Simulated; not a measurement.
BiPbO2I (I4mm) from a database structure, relaxed with r2SCAN+rVV10, was run under altered settings. All numbers are computed, without spin polarisation but where a row says otherwise.

```
Bi Pb I O
1.0
    -2.00836    2.00836    6.84117
     2.00836   -2.00836    6.84117
     2.00836    2.00836   -6.84117
Bi Pb I O
1 1 1 2
Direct
  0.33452 0.33452 0.00000
  0.66019 0.66019 0.00000
  0.99203 0.99203 0.00000
  0.75663 0.25663 0.50000
  0.25663 0.75663 0.50000
```

The base run's other keys:
```yaml
kpoints:
  mp_grid: { grid: [4, 4, 4] }
hamiltonian:
  xc: hse06
scf:
  occupations: { method: fixed }
  n_extra_bands: 5
```

It takes 18 iterations with 2171 plane waves at 420 eV and 13 k points, and leaves a mean stress of +0.52 GPa. The gap over this mesh is 2.704 eV. It ran on 4 threads of Arm Neoverse V2, with other jobs on the host.

Outcomes, with energy and stress as changes against the base:
```
                                 setting    outcome  ΔF (meV/atom)  Δ mean stress (GPa)  gap on the mesh (eV)  iterations  wall time
PBE hybrid, exx coeff 0.2, omega 0.5 1/Å  converged              –                 +1.1                 2.200          17       36 s
               scf.exx.max_outer_iter: 1    refused              –                    –                     –           –      1.4 s
                        basis.xc_grid: 3  converged            0.0                  0.0                 2.704          18       40 s
```
A dash marks a value that wasn't obtained or can't be compared. Stress is positive in compression. The base took 48 s.

- PBE hybrid, exx coeff 0.2, omega 0.5 1/Å. That is 20 % exact exchange, screened with ω = 0.5 1/Å, against HSE06's 25 % screened at 0.208 1/Å. The mean stress moves by +1.1 GPa and the gap on the mesh by -0.505 eV (to 2.200). Totals of different functionals aren't comparable.
- scf.exx.max_outer_iter: 1. The input is refused before any iteration. Error: invalid value for `scf.exx.max_outer_iter`: an exchange loop that starts behind the semilocal warm-up accepts no state before cycle 2, and this deck runs one: type 2 or more, or drop the key

Within 1 meV an atom, 0.1 GPa and 0.005 eV of the base stay: basis.xc_grid: 3.

Spin-orbit coupling is left out; in compounds of Pb, Bi, Tl or Hg it can lower a gap by up to about 1 eV, split its edges or invert the bands.

The stress of a hybrid is loosely converged in these runs.
